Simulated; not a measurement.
**Two runs on BaAlGeH**

The cell is the one relaxed in the Materials Project (mp-1207108), not relaxed further here; entries there can be hypothetical.

First run: DFT, PBEsol, PAW with the program's default frozen-core files, scalar-relativistic.

Command: `dft run input.yaml --threads 1 --pin off --max-ram 4096MiB --backend cpu --events-out ev --progress --plain --runs-dir out` The run took 6.8 s on 1 thread of Intel(R) Xeon(R) 6975P-C (Granite Rapids), with other jobs on the host, peak memory 0.48 GiB.

```yaml
crystal:
  lattice:
    - [4.3823160144, 0.0, 0.0]
    - [-2.1911580072, 3.7951969959, 0.0]
    - [0.0, 0.0, 5.250054]
  atoms:
    - { symbol: Ba, position: [0.3333333333, 0.6666666667, 0.099017] }
    - { symbol: Al, position: [0.0, 0.0, 0.641351] }
    - { symbol: Ge, position: [0.6666666667, 0.3333333333, 0.552739] }
    - { symbol: H, position: [0.0, 0.0, 0.972894] }
kpoints:
  mp_grid: { grid: [7, 7, 5] }
  band_path:
    path:
      - [0.0, 0.0, 0.0]
      - [0.5, 0.0, 0.0]
      - [0.3333333333, 0.3333333333, 0.0]
      - [0.0, 0.0, 0.0]
      - [0.0, 0.0, 0.5]
      - [0.5, 0.0, 0.5]
      - [0.3333333333, 0.3333333333, 0.5]
      - [0.0, 0.0, 0.5]
      - [0.5, 0.0, 0.5]
    npoints: 5
scf:
  occupations: { method: fermi_dirac, width: 0.02 }
hamiltonian:
  xc: pbesol
  pseudopotentials: { kind: paw }
output:
  forces: true
  stress: true
  eigenvalues: true
  efg: { contact_densities: true }
```

Result: converged; pressure -2.35 GPa; largest force 0.077 eV/Å; gap on the k mesh 0.82 eV (the mesh can miss the band edges); 7 SCF iterations.

No spin–orbit coupling, which matters for the heavy atoms here.

The input is then changed:

```diff
@@ -26,6 +26,7 @@
   occupations: { method: fermi_dirac, width: 0.02 }
 hamiltonian:
-  xc: pbesol
+  xc: pbe
   pseudopotentials: { kind: paw }
+  dispersion: d4
 output:
   forces: true
```

Predict the outcome of the changed run.

It converged; pressure -1.83 GPa; largest force 0.032 eV/Å; gap on the k mesh 0.87 eV (the mesh can miss the band edges); 7 SCF iterations.

The results part of its log:

```
SCF 1 converged in 7 iterations: F = -10800.876270 eV  dr2 = 2.70e-8
  greatest PAW one-centre occupation: 0.998 electrons in one spin orbital (limit 2), on the Ge atom at site 2 (counted from 0), in its partial waves of l = 2
NSCF: frozen V_eff on 41 k-points
SCF converged after 7 iterations
Free energy (F): -10800.876270 eV
Harris-Foulkes:  -10800.876270 eV  (|F-HF|=2.22e-8)
Internal energy: -10800.876270 eV  (E = F + TS)
E sigma→0 (E₀):  -10800.876270 eV
Fermi energy:    7.777404 eV
--- Per-component energies (eV) ---
  E_band       = -190.346703
  E_kinetic    = 316.304738
  E_local      = -3010.186427  (includes V_loc(G=0)·N_el)
  E_nonlocal   = 486.930197
  E_hartree    = 1305.654438
  E_xc         = -292.718040
  E_vxc        = -241.354330  (∫ρ·V_xc dr)
  E_paw        = -7713.665445  (= ΣΔE_a)
  E_vpaw       = -353.356370  (= ΣTr[D̂ρ^β])
  E_aug_tail   = -0.000832  (compensation charges beyond the density's cutoff)
  E_ewald      = -1892.345729
  E_disp       = -0.849170  (pairwise vdW)
  E_smearing   = -0.000000  (= −TS)
  E_closure    = -0.000000  (closes the sum)
  Σ components = -10800.876270   (vs F -10800.876270, Δ=0.00e0)
--- Forces (eV/Å), atoms counted from 1 ---
  atom   1  Ba     0.00000000    -0.00000000     0.02792177
  atom   2  Al     0.00000000     0.00000000    -0.03110642
  atom   3  Ge    -0.00000000    -0.00000000    -0.02915603
  atom   4  H      0.00000000    -0.00000000     0.03229687
  max |Σ_I F_I| component: 4.38e-5 eV/Å
--- Stress (GPa, compression-positive) ---
       -1.976522       0.000000      -0.000000
        0.000000      -1.976522      -0.000000
       -0.000000      -0.000000      -1.544779
  P = ⅓ Tr σ = -1.8326 GPa (-18.326 kbar)
--- PAW observables at the nuclei: V_zz in 10²¹ V/m², potentials from the cell's mean, atoms counted from 1 ---
  atom   1  Ba V_zz =    +3.708882   η = 0.0000   by run symmetry: allowed
            electrostatic potential = -9622.067378 V   contact ρ = 2065463.216786 e/Å³
  atom   2  Al V_zz =    +0.751374   η = 0.0000   by run symmetry: allowed
            electrostatic potential = -1229.608402 V   contact ρ = 10085.369579 e/Å³
  atom   3  Ge V_zz =    -4.280626   η = 0.0000   by run symmetry: allowed
            electrostatic potential = -4322.381390 V   contact ρ = 210250.958479 e/Å³
  atom   4  H  V_zz =    +0.458262   η = 0.0000   by run symmetry: allowed
            electrostatic potential = -44.157653 V   contact ρ = 2.894659 e/Å³
--- Band table (eV; the first three rows and the last of 32) ---
  k-point 0: bands = ["-19.8726", "-15.8570", "-15.8570", "-15.8161", "-15.8161", "-15.8111", "-5.2483", "-4.9113", "-4.9113", "-1.6981", "3.1253", "6.6988", "7.0478", "7.0478", "8.5207", "10.6691", "10.6691", "11.7498"]
  k-point 1: bands = ["-19.8716", "-15.8570", "-15.8570", "-15.8161", "-15.8161", "-15.8111", "-5.3393", "-4.9087", "-4.9087", "-1.4534", "2.8244", "6.8939", "7.1491", "7.1491", "8.6322", "10.0170", "10.0170", "10.9994"]
  k-point 2: bands = ["-19.8700", "-15.8570", "-15.8570", "-15.8162", "-15.8162", "-15.8110", "-5.4724", "-4.9045", "-4.9045", "-1.0182", "2.3075", "7.2952", "7.3469", "7.3469", "8.6955", "9.4657", "9.4657", "10.2688"]
  k-point 31: bands = ["-19.8252", "-15.8564", "-15.8551", "-15.8169", "-15.8162", "-15.8091", "-5.3970", "-5.2068", "-5.1907", "-0.1341", "1.8080", "4.4145", "5.2749", "6.9289", "10.6794", "10.9026", "11.2471", "11.8446"]
```
